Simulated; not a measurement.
## Structure relaxation of Cs₈Ga₁₁

Level of theory: DFT PBE, scalar-relativistic, plane waves, PAW. Cutoff 420 eV, Γ-centred k mesh, Gaussian smearing, no spin polarisation in the final step.

The start is a database structure of Cs₈Ga₁₁, space group C2/c (No. 15).

```xyz
38
Lattice="8.6549 -4.9965 0.0000 8.6549 4.9965 0.0000 -5.7577 0.0000 16.9981" Properties=species:S:1:pos:R:3 pbc="T T T"
Cs    4.0721   -1.4059   15.8397
Cs    9.7454   -0.3152   15.8379
Cs   -0.8021   -0.7782   15.8387
Cs    2.0767    0.7782    7.3396
Cs   12.6243    0.3152    7.3389
Cs    6.9510    1.4059    7.3407
Cs    7.4799    1.4059    1.1584
Cs    1.8066    0.3152    1.1602
Cs   12.3541    0.7782    1.1594
Cs    9.4753   -0.7782    9.6584
Cs   -1.0723   -0.3152    9.6592
Cs    4.6010   -1.4059    9.6574
Cs    7.2223   -2.4981   13.0290
Cs   10.1011    2.4981    4.5299
Cs    4.3297    2.4981    3.9691
Cs    1.4509   -2.4981   12.4681
Ga    7.2154   -0.6562    4.2495
Ga    8.8081   -3.4181    4.2488
Ga    5.6227   -3.4181    4.2502
Ga    2.7439    3.4181   12.7492
Ga    5.9293    3.4181   12.7479
Ga    4.3366    0.6562   12.7486
Ga    4.3329    2.4969   14.9617
Ga    7.2117   -2.4969    6.4627
Ga    7.2191   -2.4969    2.0364
Ga    4.3403    2.4969   10.5354
Ga   -4.2856    0.0183   14.1086
Ga    6.4998    1.2159   14.1109
Ga    2.1395    1.2610   14.1028
Ga    5.0184   -1.2610    5.6037
Ga    9.3786   -1.2159    5.6118
Ga   -1.4067   -0.0183    5.6096
Ga   15.8376   -0.0183    2.8895
Ga    5.0522   -1.2159    2.8872
Ga    9.4125   -1.2610    2.8953
Ga    6.5336    1.2610   11.3944
Ga    2.1734    1.2159   11.3862
Ga   12.9587    0.0183   11.3885
```

Steps on the 6×6×4 mesh (38 atoms). 5 of 7 steps are shown, and the free energy counts from the last. Trial steps that were taken back and renewals of the plane-wave basis can be among the rows.

```
step  ΔF (meV/atom) V (Å³/atom) P (GPa) largest force component (eV/Å)
   1            6.8        38.69     0.88                           0.282
   2            1.2        39.46     0.24                           0.055
   3            0.5        39.96     0.09                           0.029
   4            0.2        40.44     0.02                           0.011
   7            0.0        40.56     0.00                           0.001
```

A final relaxation ran on a 6×6×6 mesh. The relaxed crystal, R-3c (No. 167):

```
Cs Ga
1.0
     5.05729    2.91983   17.39641
    -5.05729    2.91983   17.39641
     0.00000   -5.83965   17.39641
Cs Ga
16 22
Direct
  0.90819 0.34209 0.67915
  0.34209 0.67915 0.90819
  0.67915 0.90819 0.34209
  0.84209 0.40819 0.17915
  0.40819 0.17915 0.84209
  0.17915 0.84209 0.40819
  0.09181 0.65791 0.32085
  0.65791 0.32085 0.09181
  0.32085 0.09181 0.65791
  0.15791 0.59181 0.82085
  0.59181 0.82085 0.15791
  0.82085 0.15791 0.59181
  0.92169 0.92169 0.92169
  0.42169 0.42169 0.42169
  0.07831 0.07831 0.07831
  0.57831 0.57831 0.57831
  0.93722 0.75000 0.56278
  0.75000 0.56278 0.93722
  0.56278 0.93722 0.75000
  0.25000 0.43722 0.06278
  0.43722 0.06278 0.25000
  0.06278 0.25000 0.43722
  0.29317 0.29317 0.29317
  0.79317 0.79317 0.79317
  0.70683 0.70683 0.70683
  0.20683 0.20683 0.20683
  0.53266 0.27190 0.02541
  0.27190 0.02541 0.53266
  0.02541 0.53266 0.27190
  0.77190 0.03266 0.52541
  0.03266 0.52541 0.77190
  0.52541 0.77190 0.03266
  0.46734 0.72810 0.97459
  0.72810 0.97459 0.46734
  0.97459 0.46734 0.72810
  0.22810 0.96734 0.47459
  0.96734 0.47459 0.22810
  0.47459 0.22810 0.96734
```

```json
{"Volume per atom": "40.56 Å³", "Density": "3.94 g/cm³", "Energy over the elements": "-0.16 eV/atom", "Gap on the 6×6×6 mesh": "0 eV (a metal)"}
```

Formation energies are uncorrected and refer to the elements' standard structures at the same level.

The final run used a 6×6×6 mesh on its 38-atom cell and 0.10 eV smearing. For metals, differences of a few meV/atom aren't resolved.

A structure relaxed within its symmetry needn't be a true minimum.

Cost: 3 runs of about 8.8 core-hours in all, on Intel Xeon Platinum 8488C (Sapphire Rapids) (shared hosts).